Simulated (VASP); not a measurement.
Runs of VASP 6.6.1 on NiO2. It takes space group P-3m1 (No. 164, trigonal). The conventional cell has a = 2.799 Å, b = 2.799 Å, c = 4.618 Å, α = 90.00°, β = 90.00°, γ = 120.00°. Ni (site symmetry -3m) is surrounded by 6 O at 1.88 Å. Around O (site symmetry 3m) lie 3 Ni at 1.88 Å. The cell comes from a database or a generator and needn't be the stable form of this composition.

```tsv
level	potentials or basis	further INCAR settings	other keys	gap on the mesh (eV)	pressure (GPa)	moment (μB)	largest force (eV/Å)
BLYP	VASP PAW PBE potentials, release 64 (Ni, O)	ALGO = Fast; EDIFF = 1e-06	-	1.05	-	0.00	-
RPBE	VASP PAW PBE potentials, release 64 (Ni, O)	ALGO = Fast; EDIFF = 1e-06	-	(a)	-	0.00	-
revPBE	VASP PAW PBE potentials, release 64 (Ni, O)	ALGO = Fast; EDIFF = 1e-06	-	1.03	-	0.00	-
LDA	VASP PAW LDA potentials, release 64 (Ni, O)	ALGO = Conjugate; EDIFF = 1e-08	EDIFF = 1e-08; ALGO = Conjugate	0.86	(b)	0.00	0.80
PW91	VASP PAW PBE potentials, release 64 (Ni, O)	ALGO = Fast; EDIFF = 1e-06	-	1.01	-	0.00	-
LDA	VASP PAW LDA potentials, release 64 (Ni, O)	ALGO = Fast; EDIFF = 1e-06	-	0.86	-	0.00	-
PBEsol	VASP PAW PBE potentials, release 64 (Ni, O)	ALGO = Fast; EDIFF = 1e-06	-	0.93	-	0.00	-
TPSS	VASP PAW PBE potentials, release 64 (Ni, O)	ALGO = Normal; EDIFF = 1e-06	-	1.17	2.2	0.00	0.01
```

Alike in all rows: task band structure; spin collinear, ferromagnetic start; cell as given; k mesh 8 × 8 × 5; cutoff (eV) 520; smearing fermi-dirac 0.05 eV.

**Question.** Estimate the missing entries.

**Answer.** (a) 1.04; (b) -10.5.

Caveats: the PAW data sets were made with another functional, which shifts forces and pressure a little (some runs).

A k mesh can miss the band edges.

Runs at the PBE level aren't shown here.

Wall times with 3 atoms in the input: PBEsol band structure, 54 s; RPBE band structure, 56 s; revPBE band structure, 56 s; LDA band structure (2 runs), 53 to 73 s each; BLYP band structure, 65 s; PW91 band structure, 74 s; TPSS band structure, 4.1 min. They ran on one MPI rank of Intel Xeon Platinum 8488C (Sapphire Rapids). Launch command: `mpirun -np 1 vasp_std > vasp.out`. The times give a sense of scale, and aren't a controlled comparison. The hosts were shared with other jobs, which can slow a run.
